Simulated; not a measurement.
# CuI: the effect of functional

CuI:

```xyz
4
Lattice="4.3100 0.0000 0.0000 -2.1550 3.7326 0.0000 0.0000 0.0000 7.0900" Properties=species:S:1:pos:R:3 pbc="T T T"
I     2.1550    1.2442    6.2747
I     0.0000    2.4884    2.7296
Cu    2.1550    1.2442    3.5450
Cu    0.0000    2.4884    0.0000
```

Measurements of this composition are mostly on another form, of space group No. 216.

Alike in all runs:

| Quantity | Value |
| --- | --- |
| Program | unnamed code |
| Task | band structure |
| Potentials or basis | all-electron LAPW, scalar-relativistic |
| Cutoff | 263 eV (chosen from the basis error) |
| Basis error allowed | 0.002 eV/atom |
| k mesh | 7 × 7 × 4 |
| Occupations | fermi-dirac, width 0.05 eV |
| Spin | no spin polarisation |

```csv
functional,gap on the mesh (eV),pressure (GPa),largest force (eV/Å)
LDA,0.92,-5.0,0.11
PBEsol,?,?,?
r2SCAN,1.59,-1.6,0.14
```

Question: What does the run with functional PBEsol give?

Answer: gap on the mesh 0.99 eV; pressure -3.2 GPa; largest force 0.13 eV/Å.

Caveats: spin-orbit coupling is left out, which moves the levels of the heavy elements.

Runs at the PBE level aren't shown here.

Wall times with 4 atoms in the input: LDA band structure, 54 s; PBEsol band structure, 55 s; r2SCAN band structure, 57 s. They ran on 2 threads of Arm Neoverse V1. This isn't a like-for-like benchmark. The hosts were shared, and the program was a development build.
